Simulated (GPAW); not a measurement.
# Ge (Fd-3m) in GPAW: a series of runs, part 2 of 2

GPAW 26.7.0. The steps go on from the part before.

## Step 3: Single point, PBE

The input, run.py:

```python
from ase.dft.bandgap import bandgap
from ase.io import read, write
from ase.units import GPa
from gpaw import GPAW, PW

atoms = read('Ge.xyz')

calc = GPAW(mode=PW(600),
            xc='PBE',
            kpts={'size': (8, 8, 8), 'gamma': True},
            occupations={'name': 'methfessel-paxton', 'order': 0, 'width': 0.011},
            nbands=11,
            convergence={'density': 1e-05, 'energy': 1e-05},
            maxiter=150,
            txt='gpaw.txt')
atoms.calc = calc
energy = atoms.get_potential_energy()
forces = atoms.get_forces()
stress = atoms.get_stress()
calc.write('gs.gpw')
write('result.traj', atoms)
print(f'Energy: {energy:.6f} eV')
print('Forces (eV/A):')
print(forces.round(4))
print('Stress (GPa):', (stress / GPa).round(3))
print('Fermi level:', round(calc.get_fermi_level(), 4), 'eV')
print(f'Gap: {bandgap(calc)[0]:.4f} eV, direct: {bandgap(calc, direct=True)[0]:.4f} eV')
```

The input, Ge.xyz:

```xyz
2
Lattice="0.0000000000 2.8289100000 2.8289100000 2.8289100000 0.0000000000 2.8289100000 2.8289100000 2.8289100000 0.0000000000" Properties=species:S:1:pos:R:3 pbc="T T T"
Ge     4.2433650000      4.2433650000      4.2433650000
Ge     2.8289100000      2.8289100000      2.8289100000
```

Potentials or basis: GPAW PAW data sets (gpaw-data 1.2.1), pw.

Run with:

```
$ OMP_NUM_THREADS=1 python run.py
```

gpaw.txt:

```text
__  _  _
 | _ |_)|_||  |
 |__||  | ||/\| - 26.7.0

Input parameters:
  mode=PW(ecut=600.0),
  convergence={'density': 1e-05, 'energy': 1e-05},
  kpts=MonkhorstPack(size=(8, 8, 8), gamma=True),
  maxiter=150,
  nbands=11,
  occupations=Occupations(name='methfessel-paxton', order=0, width=0.011),
  xc=XC(name='PBE')

Diagonalizing LCAO Hamiltonian
Converting LCAO to pw mode

           Ge

       Ge

Atoms  # Å, Bohr magnetons
|   | symbol |        x |        y |        z |    initial magnetic moments |
|---|--------|----------|----------|----------|-----------------------------|
| 0 |     Ge | 4.243365 | 4.243365 | 4.243365 | ( 0.0000,  0.0000,  0.0000) |
| 1 |     Ge | 2.828910 | 2.828910 | 2.828910 | ( 0.0000,  0.0000,  0.0000) |

Unit cell  # Å
| periodic |        x |        y |        z |  lengths |    angles |
|----------|----------|----------|----------|----------|-----------|
|      yes | 0.000000 | 2.828910 | 2.828910 | 4.000683 | 60.000000 |
|      yes | 2.828910 | 0.000000 | 2.828910 | 4.000683 | 60.000000 |
|      yes | 2.828910 | 2.828910 | 0.000000 | 4.000683 | 60.000000 |

Number of symmetries: 24
Symmetry operations  # r_c * U_cc + t_c -> r_c
|    | kind |            matrix            |
|----|------|------------------------------|
|  0 |  E   |  1, 0, 0,  0, 1, 0,  0, 0, 1 |
|  1 |  σ   |  1, 0, 0,  0, 0, 1,  0, 1, 0 |
|  2 |  σ   |  1, 0,-1,  0, 1,-1,  0, 0,-1 |
|  3 |  C3  |  1, 0,-1,  0, 0,-1,  0, 1,-1 |
|  4 |  C3  |  1,-1, 0,  0,-1, 1,  0,-1, 0 |
|  5 |  σ   |  1,-1, 0,  0,-1, 0,  0,-1, 1 |
|  6 |  σ   |  0, 1, 0,  1, 0, 0,  0, 0, 1 |
|  7 |  C3  |  0, 1, 0,  0, 0, 1,  1, 0, 0 |
|  8 |  C2  |  0, 1,-1,  1, 0,-1,  0, 0,-1 |
|  9 |  S4  |  0, 1,-1,  0, 0,-1,  1, 0,-1 |
| 10 |  C3  |  0, 0, 1,  1, 0, 0,  0, 1, 0 |
| 11 |  σ   |  0, 0, 1,  0, 1, 0,  1, 0, 0 |
| 12 |  S4  |  0, 0,-1,  1, 0,-1,  0, 1,-1 |
| 13 |  C3  |  0, 0,-1,  0, 1,-1,  1, 0,-1 |
| 14 |  S4  |  0,-1, 1,  1,-1, 0,  0,-1, 0 |
| 15 |  C2  |  0,-1, 1,  0,-1, 0,  1,-1, 0 |
| 16 |  C3  |  0,-1, 0,  1,-1, 0,  0,-1, 1 |
| 17 |  S4  |  0,-1, 0,  0,-1, 1,  1,-1, 0 |
| 18 |  S4  | -1, 1, 0, -1, 0, 1, -1, 0, 0 |
| 19 |  C3  | -1, 1, 0, -1, 0, 0, -1, 0, 1 |
| 20 |  C3  | -1, 0, 1, -1, 1, 0, -1, 0, 0 |
| 21 |  S4  | -1, 0, 1, -1, 0, 0, -1, 1, 0 |
| 22 |  σ   | -1, 0, 0, -1, 1, 0, -1, 0, 1 |
| 23 |  C2  | -1, 0, 0, -1, 0, 1, -1, 1, 0 |

BZ-sampling:
  Number of BZ points: 512
  Number of IBZ points: 29

  Monkhorst-Pack size: [8, 8, 8]
  Monkhorst-Pack shift: [0.0625, 0.0625, 0.0625]

K-points  # in reciprocal-cell coordinates
|     |                                coordinates |     weight |
|-----|--------------------------------------------|------------|
|   0 | (  0.00000000,   0.00000000,   0.00000000) | 0.00195312 |
|   1 | (  0.12500000,   0.12500000,   0.00000000) | 0.01171875 |
|   2 | (  0.12500000,   0.12500000,   0.12500000) | 0.01562500 |
|   3 | (  0.25000000,   0.12500000,   0.12500000) | 0.02343750 |
|   4 | (  0.25000000,   0.25000000,   0.00000000) | 0.01171875 |
|   5 | (  0.25000000,   0.25000000,   0.12500000) | 0.04687500 |
|   6 | (  0.25000000,   0.25000000,   0.25000000) | 0.01562500 |
|   7 | (  0.37500000,   0.25000000,  -0.37500000) | 0.04687500 |
|   8 | (  0.37500000,   0.25000000,   0.12500000) | 0.04687500 |
|   9 | (  0.37500000,   0.25000000,   0.25000000) | 0.04687500 |
| ... |                                            |            |
|  28 | (  0.50000000,   0.50000000,   0.50000000) | 0.00781250 |

Plane wave coefficients: 1540
Cutoff: 600.0 eV

Spin-components: 1 (collinear spins)
Bands:           11
Projectors:      10
Spin-degeneracy: 2
Datatype:        complex128

Parallelization:
  kpt:    1
  domain: 1
  band:   1

Density:
  Valence electrons: 8.0
  Components: 1
  Grid points: [24 24 24]
  Charge: 0.0  # |e|

Potential:
  Grid points: [24 24 24]

species:
  Ge:
    name:    Germanium
    Z:       32.0
    valence: 4
    core:    28
    charge:  0.0  # [|e|]
    compensation charges:
      type: gauss
      rc: 0.32  # [Å]
      lmax: 2
    cutoffs:
      filter: 1.77  # [Å]
      core: 3.42  # [Å]
    projectors
    | kind |    occ | energy [eV] | rcut [Å] |
    |------|--------|-------------|----------|
    |   4s |  2.000 |     -11.726 |    1.005 |
    |   4p |  2.000 |      -3.896 |    1.005 |
    |    s |        |      15.485 |    1.005 |
    |    p |        |      23.315 |    1.005 |
    |    d |        |       0.000 |    1.005 |

    Using partial waves for Ge as LCAO basis

Reference energy: -114195.275705  # eV

eigensolver:
  PPCG
  Converge bands: occupied
  niter=2

density mixing:
  MSR1-Mixer
  Pratt-step length: 0.05
  Maximum mixing coefficient: 0.75
  Old densities: 10
  SVD Regularization: 0.005
  Good broyden scale: 1.0
  Trust region scale: 1.0
  Backstep threshold: 4.0
  History deletion threshold: 6.0
  Fourier metric: weight=20.0, sigma=0.015

occupation numbers:
  Methfessel-Paxton:
    width: 0.0110  # eV
    order: 0

poisson solver:
  ecut: 4800.0  # eV

xc functional:
  name: PBE with 2 nearest neighbor stencil

convergence criteria:
- Maximum integral of absolute [dens]ity change: 1e-05 electrons / valence electron
- Maximum [total energy] change in last 3 cyles: 1e-05 eV / valence electron
- Maximum integral of absolute [eigenst]ate change: 4e-08 eV^2 / valence electron
maximum number of iterations: 150

SCF iterations
|iter     | |      energy | eigst |  dens |
|---------|-|-------------|-------|-------|
|iter:   1| |   -9.029617 | -0.45 |       |
|iter:   2| |   -9.026819 | -2.72 | -0.91 |
|iter:   3| |   -8.995515 | -2.68 | -0.93 |
|iter:   4| |   -8.995548 | -3.59 | -1.53 |
|iter:   5| |   -8.995637 | -5.23 | -2.48 |
|iter:   6| |   -8.995643 | -6.77 | -3.16 |
|iter:   7| |   -8.995644c| -7.89c| -3.75 |
|iter:   8| |   -8.995644c| -8.44c| -5.09c|

Converged in 8 steps
Energy contributions relative to reference atoms: (reference = -114195.275705)

Energy contributions:
  Kinetic:          26.103550
  Coulomb:         -23.288486
  Zero:              0.005563
  External:          0.000000
  Xc:              -11.816271
  Entropy:          -0.000000
  Spinorbit:         0.000000
  ----------------------------
  Free energy:      -8.995644
  Extrapolated:     -8.995644

dipole moment: (3.691731, 3.691731, 3.691731)  # |e|*Ang

Fermi level: 6.025
Eigenvalues  # (at kpt = [0.000, 0.000, 0.000])
| band index |      eig [eV] | occ [0-2] |
|------------|---------------|-----------|
|          0 |        -6.778 |     2.000 |
|          1 |         5.979 |     2.000 |
|          2 |         5.979 |     2.000 |
|          3 |         5.979 |     2.000 |
|          4 |         6.069 |     0.000 |
|          5 |         8.538 |     0.000 |
|          6 |         8.538 |     0.000 |
|          7 |         8.538 |     0.000 |
|          8 |        12.428 |     0.000 |
|          9 |        15.366 |     0.000 |
|         10 |        15.369 |     0.000 |

Gap: 0.090 eV
Transition (v -> c):
  (s=0, k=0, n=3, [0.00, 0.00, 0.00]) -> (s=0, k=0, n=4, [0.00, 0.00, 0.00])
No difference between direct/indirect transitions

Forces  # eV/Ang
|       x |        y |        z |
|---------|----------|----------|
| 0.00000 | -0.00000 |  0.00000 |  # Ge   0
| 0.00000 | -0.00000 | -0.00000 |  # Ge   1

Stress tensor  # eV/Ang^3
|         x |         y |         z |
|-----------|-----------|-----------|
| -0.023958 | -0.000000 |  0.000000 |
| -0.000000 | -0.023958 |  0.000000 |
|  0.000000 |  0.000000 | -0.023958 |

# Writing to gs.gpw (mode='')
```

What came out:

```yaml
Free_energy: -8.9956 eV
Pressure: 3.8 GPa
Band_gap_on_the_k_mesh: 0.09 eV, direct
```

## Step 4: Relaxation of cell and atoms, PBE, target pressure 10 GPa, at which the enthalpy is minimised

The input, run.py:

```python
from ase.filters import FrechetCellFilter
from ase.io import read, write
from ase.optimize import BFGS
from ase.units import GPa
from gpaw import GPAW, PW

atoms = read('Ge.xyz')

calc = GPAW(mode=PW(600),
            xc='PBE',
            kpts={'size': (8, 8, 8), 'gamma': True},
            occupations={'name': 'fermi-dirac', 'width': 0.05},
            nbands=11,
            convergence={'density': 1e-05, 'forces': 0.0001},
            maxiter=150,
            txt='gpaw.txt')
atoms.calc = calc
opt = BFGS(FrechetCellFilter(atoms, scalar_pressure=10 * GPa), trajectory='relax.traj', logfile='-')
done = opt.run(fmax=0.01, steps=60)
calc.write('gs.gpw')
write('result.traj', atoms)
print('Converged:', done)
print('Cell:', atoms.cell.cellpar().round(4))
print('Volume:', round(atoms.get_volume(), 4))
print(atoms.get_scaled_positions().round(5))
```

Ge.xyz is that of step 3.

Run with:

```
$ OMP_NUM_THREADS=1 python run.py
```

Results (log left out):

```yaml
Free_energy: -8.8728 eV
Relaxed_volume: 21.18 Å³/atom
Relaxed_cell: a = 3.913 Å, b = 3.913 Å, c = 3.913 Å, α = 60.00°, β = 60.00°, γ = 60.00°
Space_group_after_relaxing_to_0.05_Å: Fd-3m (No. 227)
Energy_change_on_relaxing_the_enthalpy_is_what_falls: +61.4 meV/atom
Ionic_steps: 4
Pressure_after_relaxing: 10.0 GPa
Band_gap_on_the_k_mesh: 0.42 eV, indirect (least direct gap 0.72 eV)
```

The path:
```csv
step,energy change (eV),largest force (eV/Å),pressure (GPa),volume (Å³)
1,0.0000,0.0000,3.90,45.28
2,0.0240,0.0000,5.38,44.45
3,0.1372,0.0000,10.54,42.14
4,0.1228,0.0000,9.97,42.36
```

Final structure:
```yaml
crystal:
  lattice:
    - [0.00000, 2.76689, 2.76689]
    - [2.76689, 0.00000, 2.76689]
    - [2.76689, 2.76689, 0.00000]
  atoms:
    - { symbol: Ge, position: [0.75000, 0.75000, 0.75000] }
    - { symbol: Ge, position: [0.50000, 0.50000, 0.50000] }
```

Levels at points of the mesh, in eV from the valence-band top:
```
           k point  band 2  band 3  band 4  band 5  band 6  band 7
(0.00, 0.00, 0.00)    0.00    0.00    0.00    0.72    2.58    2.58
(0.50, 0.50, 0.00)   -9.15   -3.32   -3.32    0.64    0.64   10.10
(0.50, 0.50, 0.50)   -7.92   -1.51   -1.51    0.42    3.77    3.77
```

Caveat: the real-space grid changes only in steps as the cell moves.

## Step 5: The runs side by side

| task | cell | k mesh | cutoff (eV) | smearing | maxiter | optimizer | fmax | max steps | target pressure | gap on the mesh (eV) | pressure (GPa) |
| --- | --- | --- | --- | --- | --- | --- | --- | --- | --- | --- | --- |
| single point | volume scaled by 1.08 | 6 × 6 × 6 | 500 | fermi-dirac 0.05 eV | 80 | - | - | - | - | none | -1.0 |
| single point | as given | 8 × 8 × 8 | 600 | gaussian 0.011 eV | 150 | - | - | - | - | 0.09 | 3.8 |
| relaxation of cell and atoms | relaxed to 10 GPa | 8 × 8 × 8 | 600 | fermi-dirac 0.05 eV | 150 | BFGS | 0.01 eV/Å | 60 | 10 GPa | 0.42 | 10.0 |

Alike in all rows: level PBE; potentials or basis GPAW PAW data sets (gpaw-data 1.2.1), pw; no spin polarisation.

Caveats: the cutoff is short for stress and forces, so pressures can be off by a GPa or more (some runs); the real-space grid changes only in steps as the cell moves (some runs).

Total energies depend on the potentials used, so only differences within one code and one set of settings carry meaning.

## Step 6: Comparison with measurements

Step 3. Measured gap of Ge: 0.807 eV (direct; 300 K; “Electronic and optical properties of SixGe1-x-ySny alloys lattice-matched to Ge”, 2021, arxiv:2109.02782). This calculation gives 0.09 eV (-0.72 eV). 3 values of this kind are on record (0.666 to 0.807 eV); this one was drawn at random among those near their median. Spin-orbit coupling on Ge is left out. The value is that of PBE on a finite k mesh, which can miss the band edges, without temperature or zero-point motion. Semilocal functionals fall short of measured gaps as a rule.
